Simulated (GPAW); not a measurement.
Crystal: MgO.

```
CELL_PARAMETERS angstrom
0.00000 2.09700 2.09700
2.09700 0.00000 2.09700
2.09700 2.09700 0.00000
ATOMIC_POSITIONS crystal
Mg 0.00000 0.00000 0.00000
O 0.50000 0.50000 0.50000
```

The cell is a database's computed one.

```yaml
Program: GPAW 26.7.0
Task: relaxation of cell and atoms
Functional: BLYP
Potentials_or_basis: PAW data sets generated in the run's folder for this functional
Cutoff: 800 eV
Basis: pw
k_mesh: 11 × 11 × 11
Occupations: fermi-dirac, width 0.05 eV
Spin: no spin polarisation
```

At the start: pressure 8.6 GPa; volume 9.22 Å³/atom.

**Question.** Where does the relaxation end?

**Answer.** Over 4 steps the energy falls by 13.5 meV/atom and the volume is 9.72 Å³/atom (+5.4 %); space group Fm-3m (No. 225, to 0.05 Å).

The path:
```csv
step,energy change (eV),largest force (eV/Å),pressure (GPa),volume (Å³)
1,0.0000,0.0000,8.64,18.44
2,-0.0097,0.0000,6.75,18.64
3,-0.0269,0.0000,0.33,19.40
4,-0.0270,0.0000,0.01,19.45
```

Final structure:
```yaml
crystal:
  lattice:
    - [0.00000, 2.13432, 2.13432]
    - [2.13432, 0.00000, 2.13432]
    - [2.13432, 2.13432, 0.00000]
  atoms:
    - { symbol: Mg, position: [0.00000, 0.00000, 0.00000] }
    - { symbol: O, position: [0.50000, 0.50000, 0.50000] }
```

Caveat: the real-space grid changes only in steps as the cell moves.

Time and hardware: the BLYP cell relaxation behind this (2 atoms in its input) took 22 s of wall time on one thread of Intel Xeon 6975P-C (Granite Rapids). The host was shared, so the time is rough.
